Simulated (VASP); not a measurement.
# CdGeAs₂, relaxation of the atoms: which settings are enough?

CdGeAs₂, P1 (no. 1), 8 atoms in the cell. PBE, relaxation of the atoms; PAW potentials Cd, As, Ge_d (PBE set). VASP 6.6.1.

Wanted: energy within 1 meV/atom; two shortest distances of each atom within 0.01 Å.

POSCAR:
```
CdGeAs2
1.0
   -2.9888745628      2.9888745628      5.6642966801
    2.9888745628     -2.9888745628      5.6642966801
    2.9888745628      2.9888745628     -5.6642966801
Cd As Ge
2 4 2
Direct
    0.5053600000      0.5080220000      0.0122900000
    0.2570400000      0.7396230000      0.4941510000
    0.0989990000      0.1230030000      0.4704910000
    0.3724900000      0.9125310000      0.0312830000
    0.6427630000      0.6155120000      0.5171210000
    0.8674890000      0.3533660000      0.9773800000
    0.7408860000      0.2429840000      0.4867190000
    0.0149720000      0.0049590000      0.0105660000
```

The series start from Force threshold EDIFFG (eV/Å): -0.02; Electronic threshold EDIFF (eV): 1e-6; Relaxation method: conjugate gradient, POTIM 0.5; Mixing and least electronic steps: default. Each series keeps the choices made before it, and each single choice may use up half of a tolerance.

## Force threshold EDIFFG (eV/Å)

| Force threshold EDIFFG (eV/Å) | Energy less reference (meV/atom) | Two shortest distances of each atom, largest deviation (Å) |
|---|---|---|
| -0.1 | 0.3 | 0.011 |
| -0.05 | 0.2 | 0.004 |
| -0.03 | 0.2 | 0.004 |
| -0.02 | 0.1 | 0.004 |
| -0.01 | 0.0 | 0.001 |
| -0.005 | 0.0 | 0.000 |
| -0.002 (reference) | 0.0 | 0.000 |

Chosen: -0.05, the loosest value from which every tighter one stays within half of the tolerance.

The chosen run and the next tighter one took the same steps, so the threshold itself isn't tested here.

## Electronic threshold EDIFF (eV)

| Electronic threshold EDIFF (eV) | Energy less reference (meV/atom) | Two shortest distances of each atom, largest deviation (Å) | SCF iterations | Time (s) |
|---|---|---|---|---|
| 0.001 | 0.0 | 0.002 | 46 | 41 |
| 0.0001 | 0.0 | 0.001 | 42 | 34 |
| 1e-5 | 0.0 | 0.000 | 35 | 28 |
| 1e-6 | 0.0 | 0.000 | 45 | 33 |
| 1e-7 (reference) | 0.0 | 0.000 | 52 | 39 |

Chosen: 0.001.

The looser choice saves no time here (41 s against 39 s for 1e-7).

## Relaxation method

| Relaxation method | Energy less reference (meV/atom) | Two shortest distances of each atom, largest deviation (Å) | SCF iterations |
|---|---|---|---|
| conjugate gradient, POTIM 0.5 | 0.0 | 0.000 | 46 |
| conjugate gradient, POTIM 0.2 | 0.2 | 0.008 | 26 |
| conjugate gradient, POTIM 1.0 | 0.0 | 0.002 | 39 |
| quasi-Newton, POTIM 0.5 | 0.1 | 0.004 | 21 |
| quasi-Newton, POTIM 0.3, 10 steps kept | 0.1 | 0.007 | 20 |
| quasi-Newton, POTIM 0.5, at least 5 electronic steps | 0.0 | 0.001 | 30 |
| damped dynamics, POTIM 0.2, SMASS 0.4 | -0.1 | 0.002 | 46 |
| damped dynamics, POTIM 0.4, SMASS 0.8 | 0.0 | 0.002 | 27 |
| velocity quench, POTIM 0.1 | 0.0 | 0.003 | 30 |

Chosen: quasi-Newton, POTIM 0.5; it ran faster than the first row here, though the host's load varied.

## Mixing and least electronic steps

| Mixing and least electronic steps | Energy less reference (meV/atom) | Two shortest distances of each atom, largest deviation (Å) | SCF iterations | Time (s) |
|---|---|---|---|---|
| default | 0.0 | 0.000 | 21 | 16 |
| MAXMIX 40 | 0.0 | 0.000 | 21 | 16 |
| NELMIN 4 | 0.0 | 0.003 | 26 | 18 |
| NELMIN 4, MAXMIX 40 | 0.0 | 0.003 | 26 | 18 |
| ALGO Fast | 0.1 | 0.003 | 22 | 17 |

Chosen: default; no other choice that stays within half of the tolerance saves 30 % of the time.

## All choices together

| Input | Energy less reference (meV/atom) | Two shortest distances of each atom, largest deviation (Å) | Time (s) |
|---|---|---|---|
| program defaults (naive) | 0.2 | 0.009 | 22 |
| chosen settings | 0.2 | 0.009 | 16 |
| reference settings throughout | 0.0 | 0.000 | 109 |

The tolerance is met.

The naive input against the chosen one: PREC left to the program instead of Normal; EDIFF left to the program instead of 0.001; IBRION 2 instead of 1; NSW 50 instead of 150; EDIFFG left to the program instead of -0.05.

## The input

INCAR:
```
SYSTEM = CdGeAs2
  PREC = Normal
  ENCUT = 400
  EDIFF = 0.001
  ISMEAR = 0
  SIGMA = 0.05
  LREAL = .FALSE.
  LASPH = .TRUE.
  NELM = 100
  ALGO = Normal
  LWAVE = .FALSE.
  LCHARG = .FALSE.
  IBRION = 1
  NSW = 150
  ISIF = 2
  EDIFFG = -0.05
  POTIM = 0.5
  KPAR = 8
```

KPOINTS:
```
k-points
0
Gamma
  3 3 4
```

Commands:
```
cat potpaw_PBE.64/Cd/POTCAR potpaw_PBE.64/As/POTCAR potpaw_PBE.64/Ge_d/POTCAR > POTCAR
mpirun -np 8 vasp_std > vasp.out
```

The naive input happens to agree within the tolerance here, in 22 s.

Limits: the start was distorted on purpose (atoms moved at random), so the space group given is the start's and not the crystal's.

The chosen input took VASP 6.6.1 16 s on 8 cores (Intel Xeon 6975P-C (Granite Rapids)), a shared host.

## An input that fails: ionic step far too long

VASP's message: internal error in: us.F  at line: 1398 internal ERROR SETYLM_AUG: 24 -70 15 15 23 1 -71 If you are not a developer, you should not encounter this problem. Please submit a bug report.

Changes against the starting input:
```
- NELM = 100
- IBRION = 2
- NSW = 150
- POTIM = 0.5
+ NELM = 60
+ IBRION = 3
+ NSW = 30
+ POTIM = 5.0
+ SMASS = 0.4
```
